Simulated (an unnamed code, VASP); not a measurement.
**Two plane-wave programs on SrH2O2**

Contents of POSCAR:

```
SrH2O2
1.0
    9.8383944900      0.0000000000      0.0000000000
    0.0000000000      3.9129556800      0.0000000000
    0.0000000000      0.0000000000      6.0105667700
Sr H O
4 8 8
Direct
    0.3404774400      0.7500000000      0.6024255800
    0.6595225600      0.2500000000      0.3975744200
    0.1595225600      0.2500000000      0.1024255800
    0.8404774400      0.7500000000      0.8975744200
    0.0264680400      0.7500000000      0.3712567000
    0.9735319600      0.2500000000      0.6287433000
    0.4735319600      0.2500000000      0.8712567000
    0.5264680400      0.7500000000      0.1287433000
    0.4079263200      0.2500000000      0.1849316900
    0.5920736800      0.7500000000      0.8150683100
    0.0920736800      0.7500000000      0.6849316900
    0.9079263200      0.2500000000      0.3150683100
    0.6248086700      0.7500000000      0.1269216400
    0.3751913300      0.2500000000      0.8730783600
    0.8751913300      0.2500000000      0.6269216400
    0.1248086700      0.7500000000      0.3730783600
    0.3936538900      0.2500000000      0.3457250600
    0.6063461100      0.7500000000      0.6542749400
    0.1063461100      0.7500000000      0.8457250600
    0.8936538900      0.2500000000      0.1542749400
```

INCAR.step1

```
ALGO = Normal
EDIFF = 1E-4
ENCUT = 520
GGA = PE
ISMEAR = -1
LASPH = True
LCHARG = False
LREAL = Auto
LWAVE = True
NBANDS = 64
NELM = 60
PREC = Accurate
SIGMA = 0.02
```

INCAR.step2

```
ALGO = Normal
EDIFF = 1E-8
ENCUT = 520
ISIF = 2
ISMEAR = -1
ISTART = 1
LASPH = True
LCHARG = False
LEFG = True
LMIXTAU = True
LREAL = Auto
LWAVE = False
METAGGA = R2SCAN
NBANDS = 64
NELM = 60
PREC = Accurate
SIGMA = 0.02
```

Contents of KPOINTS:

```
k-points
0
Gamma
  2 5 4
```

Input for the unnamed code:

```yaml
crystal:
  lattice:
    - [9.83839449, 0.0, 0.0]
    - [0.0, 3.91295568, 0.0]
    - [0.0, 0.0, 6.01056677]
  atoms:
    - { symbol: Sr, position: [0.34047744, 0.75, 0.60242558] }
    - { symbol: Sr, position: [0.65952256, 0.25, 0.39757442] }
    - { symbol: Sr, position: [0.15952256, 0.25, 0.10242558] }
    - { symbol: Sr, position: [0.84047744, 0.75, 0.89757442] }
    - { symbol: H, position: [0.02646804, 0.75, 0.3712567] }
    - { symbol: H, position: [0.97353196, 0.25, 0.6287433] }
    - { symbol: H, position: [0.47353196, 0.25, 0.8712567] }
    - { symbol: H, position: [0.52646804, 0.75, 0.1287433] }
    - { symbol: H, position: [0.40792632, 0.25, 0.18493169] }
    - { symbol: H, position: [0.59207368, 0.75, 0.81506831] }
    - { symbol: H, position: [0.09207368, 0.75, 0.68493169] }
    - { symbol: H, position: [0.90792632, 0.25, 0.31506831] }
    - { symbol: O, position: [0.62480867, 0.75, 0.12692164] }
    - { symbol: O, position: [0.37519133, 0.25, 0.87307836] }
    - { symbol: O, position: [0.87519133, 0.25, 0.62692164] }
    - { symbol: O, position: [0.12480867, 0.75, 0.37307836] }
    - { symbol: O, position: [0.39365389, 0.25, 0.34572506] }
    - { symbol: O, position: [0.60634611, 0.75, 0.65427494] }
    - { symbol: O, position: [0.10634611, 0.75, 0.84572506] }
    - { symbol: O, position: [0.89365389, 0.25, 0.15427494] }
kpoints:
  mp_grid: { grid: [2, 5, 4] }
scf:
  occupations: { method: fermi_dirac, width: 0.02 }
hamiltonian:
  xc: r2scan
  pseudopotentials: { kind: paw }
output:
  forces: true
  stress: true
  populations: true
  efg:
    quadrupole_moments_barn: { Sr: 0.305, H: 0.00285783, O: -0.02558 }
    contact_densities: true
  write_density: true
  write_potential: true
  elf: true
  volumetric_format: npy
```

Alike in both runs: task electric field gradients; functional r2SCAN; k mesh 2 × 5 × 4; occupations fermi-dirac, width 0.02 eV; no spin polarisation.

```csv
,VASP,unnamed code
version,VASP 6.6.1,unnamed code
potentials or method,"VASP PAW PBE potentials, release 64 (Sr_sv, H, O)","plane-wave PAW, scalar-relativistic"
plane-wave cutoff (eV),520,500
valence electrons in the cell,96,96
```

```csv
,VASP,unnamed code,unnamed code less VASP
gap on the k mesh at the Fermi level (eV),4.77,4.80,+0.031
pressure (GPa),0.1,-0.3,-0.38
largest component of the traceless stress (GPa),0.06,0.30,+0.242
rms of the force components (eV/Å),0.005,0.079,+0.0738
Vzz of the field gradient on the site that differs most (V/Å²),113.6,116.3,+2.70
```

Atom by atom the forces differ by 0.080 eV/Å (rms over components). The unnamed code warned: «gradients_without_spin_orbit».

Caveats: the PAW data sets were made with another functional, which shifts forces and pressure a little (VASP); an odd mesh through Γ misses points on the zone boundary, where band edges often lie. r2SCAN opens gaps a little over a GGA but as a rule still falls short of measured ones.

How long it took:

- unnamed code: 23 s of wall time on 1 thread of an AMD EPYC 9R45 (Zen 5), started by `dft run input.yaml --threads 1 --pin off --max-ram 2560MiB --backend cpu --events-out ev --progress --plain --runs-dir out`.

Each time is that of a single run on a shared host, so it is rough. A time includes anything else that the run computed. The unnamed code was a development build.
